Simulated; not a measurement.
# InTe (Fm-3m): further runs

The runs below take InTe through single point, equation of state, with PBEsol.

Program: an electronic-structure code. These are calculated values, not measurements. Logs are shortened: lines on timing, memory, paths and dates and some standing lists are left out, and cuts for length are marked.

### 1 The structure

Symmetry: Fm-3m, No. 225, cubic system. Conventional cell: a = 6.160 Å, b = 6.160 Å, c = 6.160 Å, α = 90.00°, β = 90.00°, γ = 90.00°. Te (site symmetry m-3m) is surrounded by 6 In at 3.08 Å. In (site symmetry m-3m) is surrounded by 6 Te at 3.08 Å.

### 2 Single point, PBEsol, 27.47 Å³/atom (volume scaled by 0.94)

Input file input.yaml:

```yaml
crystal:
  lattice:
    - [0.0, 3.0171252148, 3.0171252148]
    - [3.0171252148, 0.0, 3.0171252148]
    - [3.0171252148, 3.0171252148, 0.0]
  atoms:
    - { symbol: Te, position: [0.5, 0.5, 0.5] }
    - { symbol: In, position: [0.0, 0.0, 0.0] }
kpoints:
  mp_grid: { grid: [8, 8, 8] }
scf:
  occupations: { method: fermi_dirac, width: 0.05 }
hamiltonian:
  xc: pbesol
  pseudopotentials: { kind: all_electron, lapw: { basis_error: 0.001 } }
output:
  forces: true
  stress: true
  eigenvalues: true
```

Potentials or basis: all-electron LAPW, scalar-relativistic.

On the command line:

```bash
$ dft run input.yaml --threads 1 --pin off --max-ram 3072MiB --backend cpu --events-out ev --progress --plain --runs-dir out
```

The log of the run:

```text
Warning: RAYON_NUM_THREADS=1 ignored (pool sized by the plan → 1); use --threads N
LAPW: plane waves up to 7.421 Å⁻¹, error target 1.0e-3 eV per atom; small_component_spin mean_spin; In in spheres of 1.526 Å, 21 of its electrons in bands, Dirac shells []; Te in spheres of 1.491 Å, 24 of its electrons in bands, Dirac shells [] (how accurate: hamiltonian.pseudopotentials.lapw.basis_error, Limitations)
Engine: dft, aarch64-unknown-linux-gnu
Pseudopotentials: kind: all_electron
Pseudopotential: Te, LAPW, valence charge 24, lapw/all_electron/scalar/gaussian/Te, Koelling and Harmon's equation, gaussian nucleus
Pseudopotential: In, LAPW, valence charge 21, lapw/all_electron/scalar/gaussian/In, Koelling and Harmon's equation, gaussian nucleus
Functional definition: PBEsol
  exchange = pbesol_x
  correlation = pbesol_c
Crystal: 2 atoms, lattice volume = 54.930 Å³
Basis set: ecut = 209.81255666050285 eV, 339 PW (Γ), exchange–correlation at level 2
Bands: 27, of which v1, the nominal top of the filled ones, is band 23 counted from 1 (22 counted from 0)
Symmetry: 48 space group operations
Space group: Fm-3m (ITA 225), of the structure as read, at distance tolerance 3.8e-5 Å
k-points: 29 of 512
Non-local potential: Te, projectors of the file, none
Non-local potential: In, projectors of the file, none
Initial density: superposition of atomic densities (chi_scale 0.1, normalization cell, long waves kept (reshape's long-wave potential 0.00 eV rms))
Initial wavefunctions: plane waves of lowest kinetic energy (no species holds an atomic orbital)
Functional: x = pbesol(κ = 0.804, μ = 0.12345679012345678), c = pbesol(β = 0.046)
iter 1 solved again at ethr=2.98e-4 eV; its pass at ethr=1.00e-1 eV (dr2=1.34e-1 eV) is discarded
SCF iter   1: F=—  HF=-344780.091342 eV  |F-HF|=—  |Δ(HF+E_count)|=         —  Δρ=1.22e-2  dr2=1.34e-1  ethr=2.98e-4  ⟨swp⟩=2.9  Hψ=5115  notcnv=0
preconditioner: auto → LDOS  [metal: Δε(μ)=0.113 eV  Ē_g=14.267 eV  σ=0.050 eV  W_gap=0.49  n_scr=14 (ndim 8)  ℏωp=21.8 eV  f_vac=0.012  D(μ)=1.37/eV (n_scr^D=14)  β→1.0]
SCF iter   2: F=—  HF=-344780.045185 eV  |F-HF|=—  |Δ(HF+E_count)|=   4.62e-2  Δρ=3.62e-3  dr2=1.46e-2  ethr=2.98e-4  ⟨swp⟩=2.1  Hψ=2410  notcnv=0
iter 3 solved again at ethr=2.30e-6 eV; its pass at ethr=3.25e-5 eV (dr2=1.03e-3 eV) is discarded
SCF iter   3: F=—  HF=-344780.047454 eV  |F-HF|=—  |Δ(HF+E_count)|=   2.27e-3  Δρ=9.61e-4  dr2=1.03e-3  ethr=2.30e-6  ⟨swp⟩=2.0  Hψ=3901  notcnv=0
SCF iter   4: F=—  HF=-344780.031770 eV  |F-HF|=—  |Δ(HF+E_count)|=   1.57e-2  Δρ=4.59e-4  dr2=1.84e-4  ethr=2.30e-6  ⟨swp⟩=3.0  Hψ=2454  notcnv=0
SCF iter   5: F=—  HF=-344780.031759 eV  |F-HF|=—  |Δ(HF+E_count)|=   1.08e-5  Δρ=8.53e-5  dr2=6.95e-6  ethr=4.08e-7  ⟨swp⟩=2.0  Hψ=2284  notcnv=0
SCF iter   6: F=—  HF=-344780.031749 eV  |F-HF|=—  |Δ(HF+E_count)|=   1.01e-5  Δρ=3.02e-5  dr2=6.72e-7  ethr=1.54e-8  ⟨swp⟩=2.0  Hψ=2284  notcnv=0
SCF iter   7: F=-344780.031748 eV  HF=-344780.031748 eV  |F-HF|=1.81e-8  |Δ(HF+E_count)|=   6.38e-7  Δρ=8.54e-6  dr2=4.59e-8  ethr=1.49e-9  ⟨swp⟩=2.0  Hψ=2284  notcnv=0
SCF 1 converged in 7 iterations: F = -344780.031748 eV  dr2 = 4.59e-8
SCF converged after 7 iterations
Free energy (F): -344780.031748 eV
Harris-Foulkes:  -344780.031748 eV  (|F-HF|=1.81e-8)
Internal energy: -344780.021612 eV  (E = F + TS)
E sigma→0 (E₀):  -344780.026680 eV
Entropy (-TS):   -0.010137 eV (-5.068 meV/atom)
Fermi energy:    13.679867 eV
--- Per-component energies (eV) ---
  E_band       = -1609.925064
  E_kinetic    = 363058.938244
  E_xc         = -8992.597384
  E_electrostatic = -698846.362471  (all electrons and nuclei)
  E_smearing   = -0.010137  (= −TS)
  E_closure    = 0.000000  (closes the sum)
  E_atoms      = -344773.028487  (free atoms, spherical and without spin; not in F)
  Σ components = -344780.031748   (vs F -344780.031748, Δ=0.00e0)
  Basis errors (estimates in eV, not in F): energy 3.3e-4 per atom: plane waves 3.2e-4 (1.7e-4 summed), levels above the bands 1.1e-48, relativity 1.0e-8, radial functions 1.3e-5, core shells 9.2e-9; eigenvalues (radial functions only) 8.8e-7; not estimated: angular momenta, meshes, grids; target (lapw.basis_error) 1.0e-3; muffin-tin radii In 1.526 Å, Te 1.491 Å
--- Forces (eV/Å), atoms counted from 1 ---
  atom   1  Te     0.00000000     0.00000000     0.00000000
  atom   2  In     0.00000000    -0.00000000     0.00000000
  max |Σ_I F_I| component: 7.56e-31 eV/Å
--- Stress (GPa, compression-positive) ---
        3.686634       0.000000      -0.000000
        0.000000       3.686634      -0.000000
       -0.000000      -0.000000       3.686634
  P = ⅓ Tr σ = 3.6866 GPa (36.866 kbar)
--- Band table (eV; the first three rows and the last of 29) ---
  k-point 0: bands = ["-146.0093", "-101.9593", "-96.1143", "-96.1143", "-96.1143", "-60.4852", "-60.4852", "-60.4852", "-23.5670", "-23.5670", "-23.5614", "-23.5614", "-23.5614", "-1.1964", "-1.1964", "-1.1674", "-1.1674", "-1.1674", "0.4465", "11.5587", "11.8005", "11.8005", "11.8005", "18.9802", "18.9802", "18.9802", "19.0300"]
  k-point 1: bands = ["-146.0093", "-101.9593", "-96.1143", "-96.1143", "-96.1143", "-60.4852", "-60.4852", "-60.4852", "-23.5669", "-23.5669", "-23.5613", "-23.5612", "-23.5612", "-1.2022", "-1.2022", "-1.1677", "-1.1631", "-1.1631", "0.5901", "9.8469", "11.8240", "11.8240", "13.2884", "17.8227", "17.9961", "17.9961", "19.1414"]
  k-point 2: bands = ["-146.0093", "-101.9593", "-96.1143", "-96.1143", "-96.1143", "-60.4853", "-60.4852", "-60.4852", "-23.5668", "-23.5668", "-23.5610", "-23.5607", "-23.5607", "-1.2180", "-1.2180", "-1.1693", "-1.1508", "-1.1508", "0.9908", "8.0954", "11.9043", "11.9043", "14.2635", "16.6998", "16.6998", "16.7826", "19.4940"]
  k-point 28: bands = ["-146.0093", "-101.9593", "-96.1143", "-96.1143", "-96.1143", "-60.4853", "-60.4853", "-60.4853", "-23.5673", "-23.5661", "-23.5605", "-23.5605", "-23.5590", "-1.3911", "-1.2102", "-1.1555", "-1.1555", "-1.1131", "2.5421", "7.7578", "8.7136", "8.7136", "13.9904", "16.1259", "18.8027", "18.8027", "22.0402"]
```

Run time: 7.2 s. Hardware: 1 thread of Arm Neoverse V2, shared host; peak memory 0.32 GiB.

Results:

| Item | Value |
| --- | --- |
| Free energy | -344780.0317 eV |
| Pressure | 3.7 GPa |
| Band gap on the k mesh | none (metal or under the smearing width) |

### 3 Single point, PBEsol, 28.05 Å³/atom (volume scaled by 0.96)

Changes to input.yaml since step 2:

```diff
@@ -2,5 +2,5 @@
   lattice:
-    - [0.0, 3.0171252148, 3.0171252148]
-    - [3.0171252148, 0.0, 3.0171252148]
-    - [3.0171252148, 3.0171252148, 0.0]
+    - [0.0, 3.0383732756, 3.0383732756]
+    - [3.0383732756, 0.0, 3.0383732756]
+    - [3.0383732756, 3.0383732756, 0.0]
   atoms:
```

Potentials or basis: all-electron LAPW, scalar-relativistic.

On the command line:

```bash
$ dft run input.yaml --threads 1 --pin off --max-ram 3072MiB --backend cpu --events-out ev --progress --plain --runs-dir out
```

It took 7.1 s on 1 thread of Arm Neoverse V2, shared host; peak memory 0.32 GiB.

Results (log left out):

```yaml
Free_energy: -344780.0537 eV
Pressure: 2.4 GPa
Band_gap_on_the_k_mesh: none (metal or under the smearing width)
```

### 4 Single point, PBEsol, 28.63 Å³/atom (volume scaled by 0.98)

Changes to input.yaml since step 3:

```diff
@@ -2,5 +2,5 @@
   lattice:
-    - [0.0, 3.0383732756, 3.0383732756]
-    - [3.0383732756, 0.0, 3.0383732756]
-    - [3.0383732756, 3.0383732756, 0.0]
+    - [0.0, 3.0593282362, 3.0593282362]
+    - [3.0593282362, 0.0, 3.0593282362]
+    - [3.0593282362, 3.0593282362, 0.0]
   atoms:
```

On the command line:

```bash
$ dft run input.yaml --threads 1 --pin off --max-ram 3072MiB --backend cpu --events-out ev --progress --plain --runs-dir out
```

Wall time 7 s (1 thread of Arm Neoverse V2, shared host); peak memory 0.32 GiB.

The run converged. Its results:

| Item | Value |
| --- | --- |
| Free energy | -344780.0665 eV |
| Pressure | 1.2 GPa |
| Band gap on the k mesh | none (metal or under the smearing width) |

### 5 Single point, PBEsol, 29.22 Å³/atom

Changes to input.yaml since step 4:

```diff
@@ -2,5 +2,5 @@
   lattice:
-    - [0.0, 3.0593282362, 3.0593282362]
-    - [3.0593282362, 0.0, 3.0593282362]
-    - [3.0593282362, 3.0593282362, 0.0]
+    - [0.0, 3.08, 3.08]
+    - [3.08, 0.0, 3.08]
+    - [3.08, 3.08, 0.0]
   atoms:
```

On the command line:

```bash
$ dft run input.yaml --threads 1 --pin off --max-ram 3072MiB --backend cpu --events-out ev --progress --plain --runs-dir out
```

Run time: 6.7 s. Hardware: 1 thread of Arm Neoverse V2, shared host; peak memory 0.31 GiB.

The run converged. Its results:

```yaml
Free_energy: -344780.0714 eV
Pressure: 0.2 GPa
Band_gap_on_the_k_mesh: none (metal or under the smearing width)
```

### 6 Single point, PBEsol, 29.80 Å³/atom (volume scaled by 1.02)

Changes to input.yaml since step 5:

```diff
@@ -2,5 +2,5 @@
   lattice:
-    - [0.0, 3.08, 3.08]
-    - [3.08, 0.0, 3.08]
-    - [3.08, 3.08, 0.0]
+    - [0.0, 3.1003979454, 3.1003979454]
+    - [3.1003979454, 0.0, 3.1003979454]
+    - [3.1003979454, 3.1003979454, 0.0]
   atoms:
```

Potentials or basis: all-electron LAPW, scalar-relativistic.

On the command line:

```bash
$ dft run input.yaml --threads 1 --pin off --max-ram 3072MiB --backend cpu --events-out ev --progress --plain --runs-dir out
```

Wall time 6.5 s (1 thread of Arm Neoverse V2, shared host); peak memory 0.29 GiB.

It converged, with:

| Item | Value |
| --- | --- |
| Free energy | -344780.0692 eV |
| Pressure | -0.8 GPa |
| Band gap on the k mesh | none (metal or under the smearing width) |

### 7 Single point, PBEsol, 30.39 Å³/atom (volume scaled by 1.04)

Changes to input.yaml since step 6:

```diff
@@ -2,5 +2,5 @@
   lattice:
-    - [0.0, 3.1003979454, 3.1003979454]
-    - [3.1003979454, 0.0, 3.1003979454]
-    - [3.1003979454, 3.1003979454, 0.0]
+    - [0.0, 3.1205309638, 3.1205309638]
+    - [3.1205309638, 0.0, 3.1205309638]
+    - [3.1205309638, 3.1205309638, 0.0]
   atoms:
```

On the command line:

```bash
$ dft run input.yaml --threads 1 --pin off --max-ram 3072MiB --backend cpu --events-out ev --progress --plain --runs-dir out
```

Run time: 6.5 s. Hardware: 1 thread of Arm Neoverse V2, shared host; peak memory 0.29 GiB.

Results (log left out):

- Free energy: -344780.0606 eV
- Pressure: -1.6 GPa
- Band gap on the k mesh: none (metal or under the smearing width)

### 8 Single point, PBEsol, 30.97 Å³/atom (volume scaled by 1.06)

Changes to input.yaml since step 7:

```diff
@@ -2,5 +2,5 @@
   lattice:
-    - [0.0, 3.1205309638, 3.1205309638]
-    - [3.1205309638, 0.0, 3.1205309638]
-    - [3.1205309638, 3.1205309638, 0.0]
+    - [0.0, 3.1404074931, 3.1404074931]
+    - [3.1404074931, 0.0, 3.1404074931]
+    - [3.1404074931, 3.1404074931, 0.0]
   atoms:
```

On the command line:

```bash
$ dft run input.yaml --threads 1 --pin off --max-ram 3072MiB --backend cpu --events-out ev --progress --plain --runs-dir out
```

Run time: 6.4 s. Hardware: 1 thread of Arm Neoverse V2, shared host; peak memory 0.29 GiB.

It converged, with:

```
Free energy            : -344780.0464 eV
Pressure               : -2.3 GPa
Band gap on the k mesh : none (metal or under the smearing width)
```

### 9 Equation of state, PBEsol

Potentials or basis: all-electron LAPW, scalar-relativistic.

This step only gathers the single runs of the series.

Results:

| Item | Value |
| --- | --- |
| Equilibrium volume | 29.31 Å³/atom |
| Bulk modulus | 48 GPa |
| Pressure derivative of the bulk modulus | 4.9 |

Energy against volume, from the lowest point:
```tsv
volume (Å³/atom)	energy (meV/atom)
27.465	19.82
28.049	8.85
28.634	2.43
29.218	0.00
29.802	1.11
30.387	5.40
30.971	12.50
```
